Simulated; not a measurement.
Ta2O5:

```
Ta O
1.0
     3.84141    0.00000    0.00000
     0.00000    3.86272    0.00000
    -1.81894    0.00000    6.52896
Ta O
2 5
Direct
  0.35047 0.00000 0.20869
  0.64953 0.00000 0.79131
  0.50000 0.00000 0.50000
  0.81024 0.00000 0.12938
  0.18976 0.00000 0.87062
  0.33788 0.50000 0.20167
  0.66212 0.50000 0.79833
```

The cell comes from a database or a generator and needn't be the stable form of this composition.

Base run:

```yaml
Program: an electronic-structure code
Functional: r2SCAN
Potentials_or_basis: built-in PAW
Cutoff: "500 eV (not typed: the program's choice for these potentials)"
k_mesh: 7 × 7 × 4
Occupations: fermi-dirac, width 0.05 eV
Spin: no spin polarisation
```

Its results: band gap on the k mesh 2.75 eV, indirect (least direct gap 3.34 eV); pressure -1.0 GPa; largest force 0.028 eV/Å.

The run is repeated on the same cell with these changes: functional from r2SCAN to PBEsol; cutoff from 500 eV (not typed: the program's choice for these potentials) to 420 eV (not typed: the program's choice for these potentials); spin from no spin polarisation to spin-orbit coupling, no magnetisation; potential files from those of the base run to others of the same set. What comes out?

Band gap on the k mesh 2.21 eV, indirect (least direct gap 2.80 eV); pressure -1.5 GPa; largest force 0.102 eV/Å.

Several settings changed at once, so the effect can't be laid on one alone.

Caveats: the k mesh misses the band edges, so the gap on the mesh is wider than the one along the path; the PAW data sets come from PBE, with cores solved anew for the run's functional, which leaves a small shift of forces and pressure; spin-orbit coupling is left out, which moves the levels of the heavy elements (some runs).

Wall times with 7 atoms in the input: r2SCAN band structure, 6.5 s; PBEsol band structure with spin-orbit coupling, 41 s. They ran on 4 threads of Intel Xeon 6975P-C (Granite Rapids). Launch command: `dft run input.yaml --threads 4 --pin off --max-ram 11264MiB --backend cpu --events-out ev --progress --plain --runs-dir out`. This isn't a like-for-like benchmark. The hosts were shared with other jobs. The program was a development build.
